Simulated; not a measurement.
Computed with DFT PBE, scalar-relativistic, plane waves, PAW. All cells share a 420 eV cutoff and Γ-centred k meshes spaced at most about 0.3 Å⁻¹ (about 0.25 or finer for metals, 2π included). No spin polarisation.

Each guess is relaxed in cell and atoms at zero pressure, on a coarse mesh first where it starts far from rest and then on a converged one. The steps can't lower the symmetry of the start, but it can rise. Energies are static (0 K, no zero-point motion).

This guess for Nb₃B₄ isn't its lowest structure:

```
Nb B
1.0
     4.38805    0.00000    0.00000
     0.00000    4.38805    0.00000
     0.00000    0.00000    4.38805
Nb B
3 4
Direct
  0.00000 0.00000 0.50000
  0.50000 0.00000 0.00000
  0.00000 0.50000 0.00000
  0.72069 0.72069 0.72069
  0.27931 0.27931 0.72069
  0.27931 0.72069 0.27931
  0.72069 0.27931 0.27931
```

Question: Where does the relaxation end?

Answer: P-43m at 12.1 Å³/atom → P-43m at 12.2 Å³/atom. Conventional cell: a = 4.402 Å. Around Nb lie 4 B at 2.33 Å; around B lie 3 B at 1.73 Å and 3 Nb at 2.33 Å.

```cif
data_structure
_symmetry_space_group_name_H-M 'P 1'
_symmetry_Int_Tables_number 1
_cell_length_a 4.4022
_cell_length_b 4.4022
_cell_length_c 4.4022
_cell_angle_alpha 90.000
_cell_angle_beta 90.000
_cell_angle_gamma 90.000
_cell_volume 85.31
loop_
_atom_site_label
_atom_site_type_symbol
_atom_site_fract_x
_atom_site_fract_y
_atom_site_fract_z
_atom_site_occupancy
Nb1 Nb 0.00000 0.00000 0.50000 1
Nb2 Nb 0.50000 0.00000 0.00000 1
Nb3 Nb 0.00000 0.50000 0.00000 1
B1 B 0.63906 0.63906 0.63906 1
B2 B 0.36094 0.36094 0.63906 1
B3 B 0.36094 0.63906 0.36094 1
B4 B 0.63906 0.36094 0.36094 1
```

Question: How far does this end lie above the lowest form of Nb₃B₄ relaxed in the same way, and what is that form?

Answer: It lies 1.16 eV/atom above the lowest of the 6 forms computed, a structure that the Crystallography Open Database (COD) lists. Space group Immm (No. 71), orthorhombic, a = 3.148 Å, b = 3.309 Å, c = 14.124 Å. Around Nb on a site of symmetry mm2 lie 6 B at 2.38–2.40 Å, 1 B at 2.58 Å and 6 Nb at 2.93–3.05 Å; around Nb on a site of symmetry mmm lie 12 B at 2.46–2.49 Å; B on its first site is surrounded by 3 B at 1.82–1.84 Å and 6 Nb at 2.38–2.46 Å; B on its second site has 2 B at 1.84 Å and 7 Nb at 2.40–2.58 Å. That form has 10.5 Å³/atom and no gap on its mesh, nor has the guess's end. Counting B atoms around Nb (those within 1.25 times the shortest such distance or 1.15 times the sum of covalent radii, 1.27 where that leaves under three; a slash parts the counts of unlike sites), the guess's end has Nb 4 and the lowest form has Nb 7/12. The guess's end holds B–B units of three or more atoms (shortest 1.73 Å); the lowest form holds B–B chains (shortest 1.82 Å).

Some types were kept out of the candidates beforehand, so the set may lack a known form.
